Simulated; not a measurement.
Relaxing CsI

Level of theory: DFT PBE, scalar-relativistic, plane waves, PAW. Cutoff 420 eV, Γ-centred k mesh, Gaussian smearing, no spin polarisation in the final step.

A relaxed cell is given with its space group left out.

```yaml
crystal:
  lattice:
    - [0.00000, 3.92734, 3.92734]
    - [3.92734, 0.00000, 3.92734]
    - [3.92734, 3.92734, 0.00000]
  atoms:
    - { symbol: Cs, position: [0.00000, 0.00000, 0.00000] }
    - { symbol: I, position: [0.50000, 0.50000, 0.50000] }
```

The zero of energy is the elements' standard structures at the same level; no fitted shifts are applied.

(1) What space group does it have?

(2) How far does it lie from the elements in energy?

(3) Is it a metal?

Answers

(1) Fm-3m (No. 225). Conventional cell: a = 7.855 Å. Cs is coordinated by 6 I at 3.93 Å; I has 6 Cs at 3.93 Å.

(2) -1.572 eV/atom.

(3) No, the gap on the 6×6×6 mesh is 3.87 eV.

The final run used a 6×6×6 mesh on its 2-atom cell and 0.02 eV smearing. Spin–orbit coupling is left out.

This rock-salt form isn't the usual stable structure of the compound.

Cost: 2 runs of about 0.092 core-minutes in all, on Intel Xeon 6975P-C (Granite Rapids) (shared hosts).